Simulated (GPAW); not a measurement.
Input of a GPAW 26.7.0 run:

Contents of run.py:

```python
from ase import Atoms
from ase.calculators.mixing import SumCalculator
from ase.filters import FrechetCellFilter
from ase.io import write
from ase.optimize import BFGS
from dftd4.ase import DFTD4
from gpaw import GPAW, PW, setup_paths

setup_paths.insert(0, '.')

atoms = Atoms(['Pt'],
              cell=[[0.0, 1.9609, 1.9609],
                    [1.9609, 0.0, 1.9609],
                    [1.9609, 1.9609, 0.0]],
              scaled_positions=[[0.0, 0.0, 0.0]],
              pbc=True)

calc = GPAW(mode=PW(600),
            xc='PBEsol',
            kpts={'size': (12, 12, 12), 'gamma': True},
            occupations={'name': 'fermi-dirac', 'width': 0.05},
            nbands=17,
            convergence={'density': 1e-05, 'forces': 0.0001},
            maxiter=150,
            txt='gpaw.txt')
atoms.calc = SumCalculator([calc, DFTD4(method='pbesol')])
opt = BFGS(FrechetCellFilter(atoms), trajectory='relax.traj', logfile='-')
done = opt.run(fmax=0.02, steps=60)
calc.write('gs.gpw')
write('result.traj', atoms)
print('Converged:', done)
print('Cell:', atoms.cell.cellpar().round(4))
print('Volume:', round(atoms.get_volume(), 4))
print(atoms.get_scaled_positions().round(5))
```

Potentials or basis: PAW data sets generated in the run's folder for this functional, pw.

Run with:

```sh
$ gpaw-setup -f PBEsol Pt
$ OMP_NUM_THREADS=1 python run.py
```

**Question.** Estimate the space group after relaxing (to 0.05 Å).

**Answer.** Fm-3m (No. 225).

**Question.** What does it give for the band gap on the k mesh?

**Answer.** None (metal or under the smearing width).

**Question.** Estimate the relaxed cell.

**Answer.** a = 2.756 Å, b = 2.756 Å, c = 2.756 Å, α = 60.00°, β = 60.00°, γ = 60.00°.

**Question.** Estimate the relaxed volume.

**Answer.** 14.81 Å³/atom.

Step by step:
| step | energy change (eV) | largest force (eV/Å) | pressure (GPa) | volume (Å³) |
| --- | --- | --- | --- | --- |
| 1 | 0.0000 | 0.0000 | -5.23 | 15.08 |
| 2 | -0.0045 | 0.0000 | 0.82 | 14.76 |
| 3 | -0.0046 | 0.0000 | -0.03 | 14.81 |

Caveat: the real-space grid changes only in steps as the cell moves; pairwise dispersion overbinds metals, which lowers pressure and volume. The run has no spin-orbit coupling, so splittings on Pt are missing.

Run time: the PBEsol+D4 cell relaxation behind this needed 29 s (wall time) on one thread of Arm Neoverse V2. The host was shared with other jobs.
